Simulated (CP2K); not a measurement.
Runs of CP2K 2026.2 on ZrO2. It takes space group I4_1/amd (No. 141, tetragonal). The conventional cell has a = 4.015 Å, b = 4.015 Å, c = 10.692 Å, α = 90.00°, β = 90.00°, γ = 90.00°. Zr (site symmetry -4m2) has 6 O at 2.07 to 2.16 Å as nearest neighbours. O (site symmetry 2mm) has 3 Zr at 2.07 to 2.16 Å as nearest neighbours. Measurements of this composition are mostly on another form, of space group No. 14.

```tsv
level	U	PLUS_U_METHOD	gap on the mesh (eV)	largest force (eV/Å)
PBEsol	-	-	3.79	0.13
PBEsol+U	Zr d U = 2.0 eV	MULLIKEN	4.27	0.16
PBEsol+U	Zr d U = 6.0 eV	MULLIKEN	(b)	0.21
PBEsol+U	Zr d U = 8.0 eV	MULLIKEN	(a)	(c)
PBEsol+U	Zr d U = 4.0 eV	MULLIKEN	4.78	0.19
```

Alike in all rows: task projected density of states; potentials or basis GTH_POTENTIALS Zr GTH-PBE-q12, O GTH-PBE-q6; DZVP-MOLOPT-SR-GTH basis; no spin polarisation; cell as given; k mesh 7 × 7 × 7; smearing fermi-dirac 0.05 eV.

**Question.** Estimate the missing entries.

**Answer.** (a) 5.31; (b) 5.34; (c) 0.23.

Caveats: the potentials were made for another functional, which shifts forces and pressure; an odd mesh through Γ misses points on the zone boundary, where band edges often lie; the basis of atomic orbitals isn't converged, which shifts pressures, moduli and gaps; this program's U acts on Mulliken populations of all basis functions of the shell, so it isn't the U of plane-wave codes (some runs); energies scatter by some meV and the pressure isn't listed (some runs).

A k mesh can miss the band edges, and the runs leave out spin-orbit coupling on Zr.

Timing: 5 timed runs behind this (inputs of 6 atoms) needed 2.1 min of wall time each, on one thread of Arm Neoverse V2. Launch command: `OMP_NUM_THREADS=1 cp2k.psmp -i zro2_pdos.inp -o zro2_pdos.out`. The hosts were shared, so the times are rough.
